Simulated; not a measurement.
Which way does KF + TlI ⇌ KI + TlF run?

Plane-wave DFT with scalar-relativistic PAW potentials, cutoff 420 eV, Γ-centred meshes chosen by cell and gap, Gaussian smearing with energies taken to zero width. Every cell was relaxed (cell and atoms) in a run of its own, within the symmetry of its start. Functional: LDA.

Total energies hold large constants for each element; a whole number of eV per atom of each element is taken off below, which cancels in a balanced reaction.

| compound | lowest structure computed | structures tried | V (Å³/atom) | gap on mesh (eV) | E (eV per formula unit, common shift removed) |
| --- | --- | --- | --- | --- | --- |
| KF | Fm-3m | 1 | 17.20 | 6.37 | -5.7787 |
| TlI | Cmcm | 3 | 34.75 | 1.76 | -0.5625 |
| KI | Fm-3m | 2 | 39.68 | 3.86 | -3.0971 |
| TlF | P4/nmm | 2 | 19.03 | 2.92 | -2.8306 |

Question: Work out the reaction energy at 0 K.

Answer: ΔE = E(KI) + E(TlF) − E(KF) − E(TlI) = 0.413 eV, or 40 kJ per mole of reaction (103 meV/atom). The left side is lower: K takes F and Tl takes I. Pauling's electronegativities (K 0.82, Tl 1.62; F 3.98, I 2.66) would pair K with F, the most ionic bond; the result follows that. All four are computed as solids; where they are solids at ordinary conditions entropy changes little. A lower structure that wasn't tried would shift the value, and mixed crystals may lie lower than either side.

Spin-orbit coupling is left out, which matters for the bands of heavy elements. For Tl, Pb and Bi spin-orbit coupling shifts energies too.

Cost: 4 timed runs behind this (LDA cell relaxation; inputs of 2 to 4 atoms) took 3.1 to 25 s of wall time each, on one thread of various Arm Neoverse processors. Launch command of the longest: `dft run input.yaml --threads 1 --pin off --max-ram 2560MiB --backend cpu --events-out ev --progress --plain --runs-dir out`. The hosts were shared, so the times are rough. The program was a development build.
